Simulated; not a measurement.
Ag2S:

```xyz
3
Lattice="0.0000 3.1240 3.1240 3.1240 0.0000 3.1240 3.1240 3.1240 0.0000" Properties=species:S:1:pos:R:3 pbc="T T T"
Ag    1.5620    1.5620    1.5620
Ag    4.6860    4.6860    4.6860
S     0.0000    0.0000    0.0000
```

The cell is a database's computed one.

Program: an electronic-structure code. Alike in all runs: task band structure; potentials or basis built-in PAW; cell as given; smearing fermi-dirac 0.05 eV.

**Question.** Order these runs on this cell by their pressure, lowest first.
A. level r2SCAN; spin off; k mesh 7 × 7 × 7; cutoff (eV) 500
B. level PBEsol; spin SOC, no magnetisation; k mesh 5 × 5 × 5; cutoff (eV) 420
C. level revPBE; spin off; k mesh 7 × 7 × 7; cutoff (eV) 420
D. level BLYP; spin off; k mesh 7 × 7 × 7; cutoff (eV) 420

**Answer.** B (-5.1 GPa), A (-1.8 GPa), C (1.8 GPa), D (4.9 GPa).

Caveats: the PAW data sets come from PBE, with cores solved anew for the run's functional, which leaves a small shift of forces and pressure.

Runs at the PBE level aren't shown here.

Cost: 4 timed runs behind this (inputs of 3 atoms) took 1.1 to 12 s of wall time each, on 2 threads of AMD EPYC 9R45 (Zen 5). Of these: BLYP band structure, 1.1 s; PBEsol band structure with spin-orbit coupling, 12 s. This isn't a like-for-like benchmark. The hosts were shared, and the program was a development build.
